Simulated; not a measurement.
Ionic part of the dielectric constant of AlCl3, mode by mode

These are results of an electronic-structure code, DFT PBE, scalar-relativistic, plane waves, PAW, not measurements. Plane waves to 420 eV; Γ-centred k mesh 6×6×4; fixed occupations. No spin polarisation. Phonons by linear response, acoustic sum rule imposed.

Space group C2/m (No. 12), monoclinic, a = 6.029 Å, b = 10.442 Å, c = 7.081 Å, β = 105.9°. Around Al lie 6 Cl at 2.35 Å; around Cl on a site of symmetry 1 lie 2 Al at 2.35 Å; Cl on a site of symmetry m has 2 Al at 2.35 Å.

It was relaxed at this level from a cell as deposited in COD. No dispersion correction is applied, so modes and constants that involve weak contacts between layers, chains or molecules come out too soft.

The primitive cell has V = 214.33 Å³ and ε∞,yy = 2.889. Each polar mode adds Δε = (4.92064×10⁷/V)·S/ν² along y, with S its oscillator strength in e²/amu, ν in cm⁻¹ and V in Å³.

Task: From these modes, find each Δε and ε0,yy.
```
ν (cm⁻¹)  S_yy (e²/amu)
  159.94        0.09632
  230.86         0.0409
  289.18        0.00024
  299.44         0.8733
```

Result:
```
ν (cm⁻¹)    Δε
  159.94  0.86
  230.86  0.18
  289.18  0.00
  299.44  2.24
```

The sum is 3.28, so ε0,yy = 6.17; the run's tensor has 6.17.

The modes are given without the long-range field that lifts LO modes in polar crystals.

Timing: the PBE phonon run behind this took 34 min of wall time on one thread of Intel Xeon at 2.5 GHz (Skylake/Cascade Lake), with a peak memory of 2 GiB. Command: `dft run input.yaml --threads 1 --pin off --max-ram 2560MiB --backend cpu --events-out ev --progress --plain --runs-dir out`. The host was shared, and the program was a development build.
